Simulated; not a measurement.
**MnSn2: the effect of fixed moment**

The system is MnSn2.

```
Sn Mn
1.0
    -3.32950    3.32950    2.72350
     3.32950   -3.32950    2.72350
     3.32950    3.32950   -2.72350
Sn Mn
4 2
Cartesian
  1.0808 2.2487 2.7235
  2.2487 -1.0808 2.7235
  2.2487 1.0808 0.0000
  1.0808 4.4103 0.0000
  0.0000 0.0000 4.0853
  0.0000 0.0000 1.3618
```

Alike in all runs:

| Item | Value |
| --- | --- |
| Program | unnamed code |
| Task | single point |
| Functional | PBEsol |
| Potentials or basis | built-in PAW |
| Cutoff | 420 eV (not typed: the program's choice for these potentials) |
| k mesh | 5 × 5 × 5 |
| Occupations | fermi-dirac, width 0.05 eV |

```csv
fixed moment,spin,starting moments,energy over the lowest run (meV/atom),pressure (GPa),largest force (eV/Å)
0,"collinear spin, program default start",-,136.5,-10.5,0.08
2,"collinear spin, ferromagnetic start","[0.0, 0.0, 0.0, 0.0, 1.0, 1.0] μB",82.0,-9.1,0.12
4,"collinear spin, ferromagnetic start","[0.0, 0.0, 0.0, 0.0, 2.0, 2.0] μB",0.0,-6.4,0.19
6,"collinear spin, ferromagnetic start","[0.0, 0.0, 0.0, 0.0, 3.0, 3.0] μB",35.0,-1.9,0.24
8,"collinear spin, ferromagnetic start","[0.0, 0.0, 0.0, 0.0, 4.0, 4.0] μB",168.2,3.7,0.21
10,"collinear spin, ferromagnetic start","[0.0, 0.0, 0.0, 0.0, 5.0, 5.0] μB",409.0,9.5,0.01
12,"collinear spin, ferromagnetic start","[0.0, 0.0, 0.0, 0.0, 6.0, 6.0] μB",?,?,?
16,"collinear spin, ferromagnetic start","[0.0, 0.0, 0.0, 0.0, 8.0, 8.0] μB",2168.5,29.5,0.67
```

Q: What does the run with fixed moment 12 give?

A: Energy over the lowest run 844.3 meV/atom; pressure 15.3 GPa; largest force 0.30 eV/Å.

Worked out: A parabola through the other rows of the energy over the lowest run, of slope 244 meV/atom per unit of fixed moment there, gives 916.0 meV/atom, against the run's 844.3. A parabola through the other rows of the pressure, of slope 3.32 GPa per unit of fixed moment there, gives 15.0 GPa, against the run's 15.3. The largest force follows no smooth curve through the other rows.

Caveats: the total moment is fixed, so each spin has its own Fermi level; the PAW data sets come from PBE, with cores solved anew for the run's functional, which leaves a small shift of forces and pressure; the thresholds are loose for stress; the pressure on the cell as given is tens of GPa (some runs).

Timing: 8 timed runs behind this (PBEsol single point; inputs of 6 atoms) took 5.3 to 13 s of wall time each (median 11 s), on 2 threads of Arm Neoverse V2. Launch command: `dft run input.yaml --threads 2 --pin off --max-ram 5632MiB --backend cpu --events-out ev --progress --plain --runs-dir out`. The hosts were shared with other jobs. The program was a development build.
